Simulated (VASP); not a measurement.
Wanted: the native input for a VASP 6.6.1 run.

```
Task                   : single point
Functional             : PBE
Potentials or basis    : VASP PAW PBE potentials, release 64 (Si_GW, Mg_GW)
Cutoff                 : 450 eV
k mesh                 : 5 × 5 × 4
Occupations            : gaussian, width 0.02 eV
Spin                   : no spin polarisation
Further INCAR settings : ALGO = Normal; EDIFF = 1e-06; NBANDS = 10
```

The structure of MgSi lies in POSCAR:

```
MgSi
1.0
    2.9083940000      0.0000000000      0.0000000000
    0.0000000000      2.9083940000      0.0000000000
    0.0000000000      0.0000000000      4.1034270000
Si Mg
1 1
Direct
    0.5000000000      0.5000000000      0.5000000000
    0.0000000000      0.0000000000      0.0000000000
```

The cell comes from a database or a generator and needn't be the stable form of this composition.

These files were run (other wordings do the same):

INCAR

```
PREC     = Accurate       # precision mode
ENCUT    = 450            # plane-wave cutoff, eV
EDIFF    = 1E-6           # SCF threshold, eV
ISMEAR   = 0              # smearing method
SIGMA    = 0.02           # smearing width, eV
LREAL    = False          # projectors in reciprocal space
LASPH    = True           # aspherical terms in the spheres
NELM     = 100            # most SCF steps
ALGO     = Normal         # electronic algorithm
ISIF     = 2              # what is computed and relaxed
LWAVE    = False          # write WAVECAR
LCHARG   = False          # write CHGCAR
GGA      = PE             # functional
NBANDS   = 10             # bands
```

KPOINTS

```
regular mesh
0
Gamma
  5 5 4
```

Potentials or basis: VASP PAW PBE potentials, release 64 (Si_GW, Mg_GW).

Launch:

```bash
$ cat potpaw_PBE.64/Si_GW/POTCAR potpaw_PBE.64/Mg_GW/POTCAR > POTCAR
$ mpirun -np 1 vasp_std > vasp.out
```

It gave:

```yaml
Pressure: 0.4 GPa
Band_gap_on_the_k_mesh: none (metal or under the smearing width)
```

Caveat: the k mesh is coarse (spacing up to 0.43 Å⁻¹), so the values aren't converged.

It took 2.8 s on 1 thread of Intel(R) Xeon(R) 6975P-C (Granite Rapids) (shared host), peak memory 0.13 GiB.
